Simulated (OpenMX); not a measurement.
Crystal: CsI.

```xyz
2
Lattice="4.5667 0.0000 0.0000 0.0000 4.5667 0.0000 0.0000 0.0000 4.5667" Properties=species:S:1:pos:R:3 pbc="T T T"
Cs    0.0000    0.0000    0.0000
I     2.2833    2.2833    2.2833
```

* Program: OpenMX 3.8.5
* Task: single point
* Functional: PBE
* Potentials or basis: OpenMX 2013 PBE set, Cs12.0-s3p2d2, I7.0-s3p2d2f1, grid cutoff 300 Ry
* k mesh: 7 × 7 × 7
* Occupations: fermi-dirac, width 0.05 eV
* Spin: no spin polarisation

On this cell: pressure 0.9 GPa; largest force zero by symmetry; band gap on the k mesh 4.04 eV, indirect (least direct gap 4.10 eV).

The same run follows on a disturbed copy (atoms moved at random, drawn with an rms of 0.05 Å):

```
CELL_PARAMETERS angstrom
4.56670 0.00000 0.00000
0.00000 4.56670 0.00000
0.00000 0.00000 4.56670
ATOMIC_POSITIONS crystal
Cs 0.00359 0.99980 0.00891
I 0.50622 0.50069 0.49032
```

Q: What changes?

A: The energy moves by +1.8 meV/atom; pressure 0.9 GPa; largest force 0.086 eV/Å; band gap on the k mesh 4.04 eV, indirect (least direct gap 4.10 eV).

Forces in eV/Å, atoms in the order of the input:
```
Cs   0.015  0.004 -0.085
I   -0.012 -0.004  0.083
```

Caveats: spin-orbit coupling is left out, which moves the levels of the heavy elements; an odd mesh through Γ misses points on the zone boundary, where band edges often lie; the basis of atomic orbitals isn't converged, which shifts pressures, moduli and gaps.

Cost: of two timed runs behind this (PBE single point; inputs of 2 atoms), the shorter needed 2.3 min of wall time and the longer 2.5 min, on one thread of Arm Neoverse V2. Launch command: `openmx CsI.dat -nt 1 > CsI.std`. The hosts were shared with other jobs, which can slow a run.
